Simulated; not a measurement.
# SnS under changes of volume

One of the cells (24.389 Å³/atom); the others are scaled copies at fixed shape and fractional positions:

```
CELL_PARAMETERS angstrom
0.00000 2.90000 2.90000
2.90000 0.00000 2.90000
2.90000 2.90000 0.00000
ATOMIC_POSITIONS crystal
Sn 0.50000 0.50000 0.50000
S 0.00000 0.00000 0.00000
```

Measurements of this composition are mostly on another form, of space group No. 62.

```yaml
Program: an electronic-structure code
Functional: PBEsol
Potentials_or_basis: all-electron LAPW, scalar-relativistic
Cutoff: 196 eV (chosen from the basis error)
Basis_error_allowed: 0.0005 eV/atom
k_mesh: 8 × 8 × 8
Occupations: fermi-dirac, width 0.05 eV
Spin: no spin polarisation
```

```tsv
volume (Å³/atom)	energy over the lowest point (meV/atom)	pressure (GPa)	gap on the mesh (eV)
22.926	3.88	2.0	0.73
23.413	0.00	0.6	0.71
23.901	0.16	-0.7	0.68
24.389	3.97	-1.8	0.66
24.877	11.05	-2.8	0.62
25.365	?	?	?
25.852	33.80	-4.6	0.45
```

**Question.** What does the run at 25.365 Å³/atom give?

**Answer.** Energy over the lowest point 21.09 meV/atom; pressure -3.7 GPa; gap on the mesh 0.53 eV.

Worked out: A Birch-Murnaghan fit of order 3 (a polynomial in V^(-2/3)) to the other rows has its minimum at 23.64 Å³/atom with B0 = V·E''(V) = 61 GPa and B' = 4.1. It gives 21.11 meV/atom at 25.365 Å³/atom, against the run's 21.09, and -dE/dV = -3.8 GPa, against -3.7. A parabola through the other rows of the gap, of slope -3.84 eV per unit of ln V there, gives 0.54 eV, against the run's 0.53.

Energies are extrapolated to zero smearing.

Caveats: spin-orbit coupling is left out, which moves the levels of the heavy elements.

A mesh can miss the band edges.

Run times: 7 timed runs behind this (PBEsol single point; inputs of 2 atoms) took 6.3 to 7 s of wall time each (median 6.5 s), on one thread of Arm Neoverse V1. Launch command: `dft run input.yaml --threads 1 --pin off --max-ram 3072MiB --backend cpu --events-out ev --progress --plain --runs-dir out`. The hosts were shared, and the program was a development build.
